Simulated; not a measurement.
# VS2 (P-3m1): further runs

One crystal, VS2, is run at these levels: RPBE, PBE; tasks: single point.

All numbers are computed with an electronic-structure code; they aren't measurements. Logs are shortened: lines on timing, memory, paths and dates and some standing lists are left out, and cuts for length are marked.

### 1 The crystal as given

The structure is trigonal, space group P-3m1 (No. 164). The conventional cell has a = 3.270 Å, b = 3.270 Å, c = 5.933 Å, α = 90.00°, β = 90.00°, γ = 120.00°. Around V (site symmetry -3m) lie 6 S at 2.36 Å. S (site symmetry 3m) is surrounded by 3 V at 2.36 Å.

The cell is a database's computed one.

### 2 Single point, RPBE, collinear spin, ferromagnetic start

input.yaml reads:

```yaml
crystal:
  lattice:
    - [3.2696652275, 0.0, 0.0]
    - [-1.6348326138, 2.8316131489, 0.0]
    - [0.0, 0.0, 5.93307177]
  atoms:
    - { symbol: V, position: [0.0, 0.0, 0.0], spin: 2.0 }
    - { symbol: S, position: [0.3333333333, 0.6666666667, 0.23937667] }
    - { symbol: S, position: [0.6666666667, 0.3333333333, 0.76062333] }
kpoints:
  mp_grid: { grid: [9, 9, 5] }
scf:
  occupations: { method: gaussian, width: 0.05 }
hamiltonian:
  xc: rpbe
  pseudopotentials: { kind: all_electron, lapw: { basis_error: 0.002 } }
magnetization:
  spin_polarized: true
output:
  forces: true
  stress: true
  eigenvalues: true
```

Potentials or basis: all-electron LAPW, scalar-relativistic.

Launch:

```sh
> dft run input.yaml --threads 4 --pin off --max-ram 12288MiB --backend cpu --events-out ev --progress --plain --runs-dir out
```

Standard output:

```text
Warning: RAYON_NUM_THREADS=4 ignored (pool sized by the plan → 4); use --threads N
LAPW: plane waves up to 7.966 Å⁻¹, error target 2.0e-3 eV per atom; small_component_spin mean_spin; S in spheres of 1.060 Å, 14 of its electrons in bands, Dirac shells []; V in spheres of 1.302 Å, 13 of its electrons in bands, Dirac shells [] (how accurate: hamiltonian.pseudopotentials.lapw.basis_error, Limitations)
Engine: dft, x86_64-unknown-linux-gnu
Pseudopotentials: kind: all_electron
Pseudopotential: V, LAPW, valence charge 13, lapw/all_electron/scalar/gaussian/V, Koelling and Harmon's equation, gaussian nucleus
Pseudopotential: S, LAPW, valence charge 14, lapw/all_electron/scalar/gaussian/S, Koelling and Harmon's equation, gaussian nucleus
Functional definition: RPBE
  parameter kappa = 0.804
  parameter beta = 0.06672455060314922
  exchange = rpbe_x(kappa = kappa, mu = beta*pi^2/3)
  correlation = pbe_c(beta = beta)
Crystal: 3 atoms, lattice volume = 54.931 Å³
Basis set: ecut = 241.77999230964642 eV, 465 PW (Γ), exchange–correlation at level 2
Bands: 26, of which v1, the nominal top of the filled ones, is band 21 counted from 1 (20 counted from 0)
Symmetry: 12 space group operations
Space group: P-3m1 (ITA 164), of the structure as read, at distance tolerance 3.8e-5 Å
Magnetic group: BNS 164.85 (UNI 1315), of the structure as read, at distance tolerance 3.8e-5 Å
k-points: 50 of 405
Non-local potential: V, projectors of the file, none
Non-local potential: S, projectors of the file, none
Initial density: superposition of atomic densities (chi_scale 0.1, normalization cell, long waves kept (reshape's long-wave potential 0.09 eV rms))
Starting moments: Σ|m| = 2 μB on 1 of 3 sites
Initial wavefunctions: plane waves of lowest kinetic energy (no species holds an atomic orbital)
Functional: x = rpbe, c = pbe(β = 0.06672455060314922)
iter 1 solved again at ethr=3.13e-3 eV; its pass at ethr=1.00e-1 eV (dr2=1.28e0 eV) is discarded
SCF iter   1: F=—  HF=-47571.670742 eV  |F-HF|=—  |Δ(HF+E_count)|=         —  Δρ=2.70e-2 (↑2.52e-2 ↓2.70e-2)  dr2=1.28e0  dr2_m=2.05e-1  M=0.851 μB ∫|m|=1.075 μB  β_m=0.30  ethr=3.13e-3  ⟨swp⟩=2.0  Hψ=18706  notcnv=0
Mixer restart at iter 1: flushing history
preconditioner: auto → Kerker (q_TF=auto, 2.598 Å⁻¹)  [metal: Δε(μ)=0.018 eV  Ē_g=8.243 eV  σ=0.050 eV  W_gap=0.20  n_scr=22 (ndim 8)  ℏωp=20.7 eV  f_vac=0.037  D(μ)=1.54/eV (n_scr^D=10)]
spin=Collinear: Kerker preconditioning applied to the charge; magnetization (m = ρ↑ − ρ↓) channel mixes plain (no charge-response kernel on spin).
SCF iter   2: F=—  HF=-47571.521397 eV  |F-HF|=—  |Δ(HF+E_count)|=   1.49e-1  Δρ=2.08e-2 (↑1.49e-2 ↓2.08e-2)  dr2=1.08e0  dr2_m=8.71e-2  M=0.871 μB ∫|m|=1.150 μB  β_m=0.53  ethr=3.13e-3  ⟨swp⟩=2.0  Hψ=7700  notcnv=0
SCF iter   3: F=—  HF=-47571.332491 eV  |F-HF|=—  |Δ(HF+E_count)|=   1.89e-1  Δρ=1.08e-2 (↑1.08e-2 ↓8.38e-3)  dr2=2.57e-1  dr2_m=1.60e-2  M=0.775 μB ∫|m|=1.049 μB  β_m=0.47  ethr=2.63e-3  ⟨swp⟩=3.0  Hψ=7820  notcnv=0
SCF iter   4: F=—  HF=-47571.296514 eV  |F-HF|=—  |Δ(HF+E_count)|=   3.60e-2  Δρ=3.50e-3 (↑3.50e-3 ↓3.24e-3)  dr2=1.04e-1  dr2_m=8.31e-5  M=0.794 μB ∫|m|=1.089 μB  β_m=0.73  ethr=6.28e-4  ⟨swp⟩=2.4  Hψ=7766  notcnv=0  defer=1
SCF iter   5: F=—  HF=-47571.287191 eV  |F-HF|=—  |Δ(HF+E_count)|=         —  Δρ=1.73e-3 (↑1.73e-3 ↓1.17e-3)  dr2=1.64e-2  dr2_m=1.80e-4  M=0.784 μB ∫|m|=1.057 μB  β_m=0.84  ethr=2.54e-4  ⟨swp⟩=2.4  Hψ=7743  notcnv=0
the basis was enlarged: its passes take 823.5 KiB over the memory plan, 4 of 4 planned eigensolver slots
SCF iter   6: F=—  HF=-47571.291815 eV  |F-HF|=—  |Δ(HF+E_count)|=   4.62e-3  Δρ=1.16e-3 (↑1.16e-3 ↓6.58e-4)  dr2=5.29e-3  dr2_m=6.85e-5  M=0.783 μB ∫|m|=1.054 μB  β_m=0.91  ethr=4.00e-5  ⟨swp⟩=2.8  Hψ=7370  notcnv=0
iter 7 solved again at ethr=4.39e-7 eV; its pass at ethr=1.29e-5 eV (dr2=1.80e-4 eV) is discarded
SCF iter   7: F=—  HF=-47571.293687 eV  |F-HF|=—  |Δ(HF+E_count)|=   1.87e-3  Δρ=2.48e-4 (↑2.48e-4 ↓2.26e-4)  dr2=1.79e-4  dr2_m=4.78e-6  M=0.776 μB ∫|m|=1.049 μB  β_m=0.95  ethr=4.39e-7  ⟨swp⟩=2.1  Hψ=13041  notcnv=0
SCF iter   8: F=—  HF=-47571.294050 eV  |F-HF|=—  |Δ(HF+E_count)|=   3.63e-4  Δρ=7.71e-5 (↑6.96e-5 ↓7.71e-5)  dr2=1.36e-5  dr2_m=1.79e-7  M=0.777 μB ∫|m|=1.053 μB  β_m=0.98  ethr=4.37e-7  ⟨swp⟩=3.0  Hψ=8064  notcnv=0
SCF iter   9: F=—  HF=-47571.294086 eV  |F-HF|=—  |Δ(HF+E_count)|=   3.62e-5  Δρ=2.66e-5 (↑2.55e-5 ↓2.66e-5)  dr2=1.55e-6  dr2_m=2.26e-8  M=0.778 μB ∫|m|=1.054 μB  β_m=0.99  ethr=3.33e-8  ⟨swp⟩=3.0  Hψ=8003  notcnv=0
SCF iter  10: F=—  HF=-47571.294090 eV  |F-HF|=—  |Δ(HF+E_count)|=   3.72e-6  Δρ=9.94e-6 (↑9.94e-6 ↓9.81e-6)  dr2=2.42e-7  dr2_m=8.85e-9  M=0.778 μB ∫|m|=1.055 μB  β_m=0.99  ethr=3.78e-9  ⟨swp⟩=3.0  Hψ=7930  notcnv=0
SCF iter  11: F=—  HF=-47571.294090 eV  |F-HF|=—  |Δ(HF+E_count)|=   7.10e-7  Δρ=3.64e-6 (↑3.64e-6 ↓3.20e-6)  dr2=4.54e-8  dr2_m=3.89e-10  M=0.778 μB ∫|m|=1.055 μB  β_m=0.99  ethr=5.90e-10  ⟨swp⟩=3.0  Hψ=7993  notcnv=0
SCF iter  12: F=-47571.294090 eV  HF=-47571.294090 eV  |F-HF|=5.58e-9  |Δ(HF+E_count)|=   3.21e-8  Δρ=1.63e-6 (↑1.63e-6 ↓1.40e-6)  dr2=8.60e-9  dr2_m=2.88e-11  M=0.778 μB ∫|m|=1.055 μB  ethr=1.11e-10  ⟨swp⟩=3.0  Hψ=7647  notcnv=0
SCF 1 converged in 12 iterations: F = -47571.294090 eV  dr2 = 8.60e-9
SCF converged after 12 iterations
Magnetization: 0.7778 μB (20.8889 up, 20.1111 down)
Absolute magnetization: 1.0547 μB (∫|ρ↑−ρ↓|)
Spin contamination: 0.0436 ħ² per cell (⟨S²⟩ above its minimum at these occupations)
Per-site moments (μB) at R_I (Å): [(0.8201103193687693, 1.302404115636126), (-0.04732794648618199, 1.0599355677129418), (-0.04732794648618199, 1.0599355677129418)]
Free energy (F): -47571.294090 eV
Harris-Foulkes:  -47571.294090 eV  (|F-HF|=5.58e-9)
Internal energy: -47571.292611 eV  (E = F + TS)
E sigma→0 (E₀):  -47571.293351 eV
Entropy (-TS):   -0.001479 eV (-0.493 meV/atom)
Fermi energy:    9.160662 eV
--- Per-component energies (eV) ---
  E_band       = -2706.017545
  E_kinetic    = 47942.737607
  E_xc         = -2643.493994
  E_electrostatic = -92870.536224  (all electrons and nuclei)
  E_smearing   = -0.001479  (= −TS)
  E_closure    = 0.000000  (closes the sum)
  E_atoms      = -47553.290599  (free atoms, spherical and without spin; not in F)
  Σ components = -47571.294090   (vs F -47571.294090, Δ=0.00e0)
  Basis errors (estimates in eV, not in F): energy 9.5e-4 per atom: plane waves 8.5e-4 (4.9e-4 summed), levels above the bands 0.0e0, relativity 1.5e-7, radial functions 9.8e-5, core shells 1.0e-7; eigenvalues (radial functions only) 4.1e-6; not estimated: angular momenta, meshes, grids; target (lapw.basis_error) 2.0e-3; muffin-tin radii S 1.060 Å, V 1.302 Å
--- Forces (eV/Å), atoms counted from 1 ---
  atom   1  V      0.00000000     0.00000000     0.00000000
  atom   2  S      0.00000000    -0.00000000     0.25052578
  atom   3  S     -0.00000000     0.00000000    -0.25052578
  max |Σ_I F_I| component: 5.78e-19 eV/Å
--- Stress (GPa, compression-positive) ---
        0.919213      -0.000000       0.000000
       -0.000000       0.919213       0.000000
        0.000000       0.000000       5.062442
  P = ⅓ Tr σ = 2.3003 GPa (23.003 kbar)
--- Band table (eV; the first three rows and the last of 100) ---
  k-point 0 ↑: bands = ["-196.6120", "-196.6120", "-141.1852", "-141.1852", "-141.1852", "-141.1852", "-141.1530", "-141.1530", "-56.2932", "-30.0386", "-30.0386", "-29.9859", "-5.2482", "-3.6289", "3.2712", "5.9707", "5.9707", "8.4532", "8.4826", "8.4826", "8.8691", "9.3198", "9.3198", "12.2046", "12.2046", "15.5715"]
  k-point 1 ↑: bands = ["-196.6120", "-196.6120", "-141.1852", "-141.1852", "-141.1852", "-141.1852", "-141.1530", "-141.1529", "-56.2932", "-30.0386", "-30.0386", "-29.9859", "-5.1821", "-3.7508", "3.5729", "5.9765", "5.9765", "7.6472", "8.4804", "8.4804", "9.2735", "9.2862", "9.2862", "12.2613", "12.2613", "15.5956"]
  k-point 2 ↑: bands = ["-196.6120", "-196.6120", "-141.1852", "-141.1852", "-141.1852", "-141.1852", "-141.1529", "-141.1529", "-56.2932", "-30.0386", "-30.0386", "-29.9859", "-5.0489", "-3.9698", "4.2253", "5.9858", "5.9858", "6.6308", "8.4769", "8.4769", "9.2333", "9.2333", "9.4916", "12.3525", "12.3525", "15.7144"]
  k-point 49 ↓: bands = ["-196.6222", "-196.6222", "-141.2065", "-141.2065", "-141.2065", "-141.2065", "-141.1582", "-141.1582", "-55.4570", "-29.3246", "-29.3246", "-29.0734", "-3.0828", "-3.0828", "4.3378", "4.3378", "4.6601", "5.7648", "6.4396", "6.4396", "10.2223", "10.3811", "10.3811", "12.1950", "12.1950", "16.8884"]
```

It took 11 s on 4 threads of Intel Xeon Platinum 8259CL at 2.50GHz (Skylake/Cascade Lake), shared host; peak memory 0.58 GiB.

What came out:

| Quantity | Value |
| --- | --- |
| Free energy | -47571.2941 eV |
| Pressure | 2.3 GPa |
| Largest force | 0.251 eV/Å |
| Band gap on the k mesh | none (metal or under the smearing width) |
| Net moment | 0.78 μB per cell |
| Absolute moment | 1.05 μB per cell |
| Site moments | V +0.82; S -0.05 μB |

Forces in eV/Å, atoms in the order of the input:
```
V    0.000  0.000  0.000
S    0.000  0.000  0.251
S    0.000  0.000 -0.251
```

Stress tensor (GPa, compression positive):
```
0.92 0.00 0.00
0.00 0.92 0.00
0.00 0.00 5.06
```

Levels at points of the mesh, in eV from the Fermi level:
Spin up:
| k point | band 17 | band 18 | band 19 | band 20 | band 21 | band 22 | band 23 | band 24 | band 25 | band 26 |
| --- | --- | --- | --- | --- | --- | --- | --- | --- | --- | --- |
| (0.00, 0.00, 0.00) | -3.19 | -0.71 | -0.68 | -0.68 | -0.29 | 0.16 | 0.16 | 3.04 | 3.04 | 6.41 |
Spin down:
```
           k point  band 17  band 18  band 19  band 20  band 21  band 22  band 23  band 24
(0.00, 0.00, 0.00)    -2.99    -0.73     0.07     0.07     0.23     0.23     0.54     3.21
```

Caveat: this functional lacks dispersion, which binds the layers, so the pressure and a relaxed spacing across them are unreliable.

### 3 Single point, PBE, collinear spin, ferromagnetic start

input.yaml: that of step 2 with these lines changed.

```diff
@@ -12,5 +12,5 @@
 scf:
-  occupations: { method: gaussian, width: 0.05 }
+  occupations: { method: gaussian, width: 0.022 }
 hamiltonian:
-  xc: rpbe
+  xc: pbe
   pseudopotentials: { kind: all_electron, lapw: { basis_error: 0.002 } }
```

Potentials or basis: all-electron LAPW, scalar-relativistic.

Launch:

```sh
> dft run input.yaml --threads 4 --pin off --max-ram 12288MiB --backend cpu --events-out ev --progress --plain --runs-dir out
```

Run time: 9.6 s. Hardware: 4 threads of Intel Xeon Platinum 8259CL at 2.50GHz (Skylake/Cascade Lake), shared host; peak memory 0.59 GiB.

It converged, with:

- Free energy: -47560.0033 eV
- Pressure: -0.6 GPa
- Largest force: 0.163 eV/Å
- Band gap on the k mesh: none (metal or under the smearing width)
- Net moment: 0.76 μB per cell
- Absolute moment: 0.98 μB per cell
- Site moments: V +0.77; S -0.04 μB

Forces on the atoms (eV/Å):
```
V    0.000  0.000  0.000
S    0.000  0.000  0.163
S    0.000  0.000 -0.163
```

Stress tensor (GPa, compression positive):
```
-2.10  0.00  0.00
 0.00 -2.10  0.00
 0.00  0.00  2.34
```

Levels at points of the mesh, in eV from the Fermi level:
Spin up:
| k point | band 18 | band 19 | band 20 | band 21 | band 22 | band 23 | band 24 | band 25 |
| --- | --- | --- | --- | --- | --- | --- | --- | --- |
| (0.00, 0.00, 0.00) | -0.70 | -0.65 | -0.65 | -0.28 | 0.16 | 0.16 | 3.05 | 3.05 |
Spin down:
| k point | band 17 | band 18 | band 19 | band 20 | band 21 | band 22 | band 23 | band 24 |
| --- | --- | --- | --- | --- | --- | --- | --- | --- |
| (0.00, 0.00, 0.00) | -3.00 | -0.70 | 0.09 | 0.09 | 0.17 | 0.17 | 0.46 | 3.22 |

Caveat: this functional lacks dispersion, which binds the layers, so the pressure and a relaxed spacing across them are unreliable.
